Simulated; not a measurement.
**ScIn3: properties at the relaxed cell**

The task here is to estimate one member of a computed series from the others.

Program: an electronic-structure code. Level of theory: DFT PBE, scalar-relativistic, plane waves, PAW. These are calculated values, not measurements.

1 further run of the same task is left out (set aside as unsound or not needed).

### The starting structure

Symmetry: Pm-3m, No. 221, cubic system. Conventional cell: a = 4.537 Å, b = 4.537 Å, c = 4.537 Å, α = 90.00°, β = 90.00°, γ = 90.00°. Sc (site symmetry m-3m) has 12 In at 3.21 Å as nearest neighbours. In (site symmetry 4/mmm) is surrounded by 4 Sc at 3.21 Å and 8 In at 3.21 Å.

Coordinates:

```
CELL_PARAMETERS angstrom
4.53718 0.00000 0.00000
0.00000 4.53718 0.00000
0.00000 0.00000 4.53718
ATOMIC_POSITIONS crystal
Sc 0.00000 0.00000 0.00000
In 0.00000 0.50000 0.50000
In 0.50000 0.00000 0.50000
In 0.50000 0.50000 0.00000
```

This cell was relaxed beforehand with the same method: volume 23.35 Å³/atom, gap on the mesh none (metal).

The first run:

input.yaml

```yaml
crystal:
  lattice:
    - [4.5371753351, 0.0, 0.0]
    - [0.0, 4.5371753351, 0.0]
    - [0.0, 0.0, 4.5371753351]
  atoms:
    - { symbol: Sc, position: [0.0, 0.0, 0.0] }
    - { symbol: In, position: [0.0, 0.5, 0.5] }
    - { symbol: In, position: [0.5, 0.0, 0.5] }
    - { symbol: In, position: [0.5, 0.5, 0.0] }
basis:
  ecutwfc: 420
kpoints:
  mp_grid: { grid: [10, 10, 10] }
  band_path:
    path:
      - [[0.0, 0.0, 0.0], [0.0, 0.5, 0.0], [0.5, 0.5, 0.0], [0.0, 0.0, 0.0], [0.5, 0.5, 0.5], [0.0, 0.5, 0.0]]
      - [[0.5, 0.5, 0.5], [0.5, 0.5, 0.0]]
    npoints: 14
hamiltonian:
  xc: pbe
scf:
  occupations: { method: gaussian, width: 0.1 }
  n_extra_bands: 10
output:
  forces: true
  stress: true
  eigenvalues: true
  populations: true
  dos: { projected: true, de: 0.02, nscf_kmesh: { grid: [15, 15, 15] } }
  bader: true
```

Command:

```sh
> dft run input.yaml --threads 1 --pin off --max-ram 2560MiB --backend cpu --events-out ev --progress --plain --runs-dir out
```

Steps of the session up to this table: Electronic structure at the relaxed geometry; The cell as listed, for comparison; Point at V/V0 = 0.97; The cell scaled to 1.03 of its volume; The cell scaled to 0.94 of its volume; Volume × 1.06; The cell scaled to 0.91 of its volume; Point at V/V0 = 1.10; Point at V/V0 = 0.88.

One of the session's tables, all rows but one given; the rest of the session is left out.

It belongs to the step «Fit of the equation of state». 

| volume (Å³/atom) | energy above the lowest point (meV/atom) | pressure (GPa) |
| --- | --- | --- |
| 20.548 | 75.7 | 9.76 |
| 21.249 | ? | ? |
| 21.949 | 16.5 | 4.06 |
| 22.650 | 3.8 | 1.85 |
| 23.351 | 0.0 | -0.01 |
| 24.051 | 3.6 | -1.58 |
| 24.752 | 13.4 | -2.90 |
| 25.686 | 34.7 | -4.33 |

**Question.** Estimate the row for volume (Å³/atom) = 21.249.

Worked estimate for «energy above the lowest point (meV/atom)». A straight line through the neighbours (20.548, 75.7) and (21.949, 16.5) gives 75.7 + (16.5 − 75.7) × (21.249 − 20.548) / (21.949 − 20.548) = 46.1; a parabola fitted to 3 rows on both sides gives 40.4.

**Answer.** energy above the lowest point (meV/atom): 39.9; pressure (GPa): 6.69. In «energy above the lowest point (meV/atom)» the line misses by +6.2 and the parabola by +0.5.

Wall time of the runs with 4 atoms in the input, where recorded: PBE single point (9 runs), 8.1 to 61 s each; PBE cell relaxation, 54 s. They ran on one thread of AMD EPYC 7R43 (Zen 3). This isn't a like-for-like benchmark. The hosts were shared with other jobs. The program was a development build.
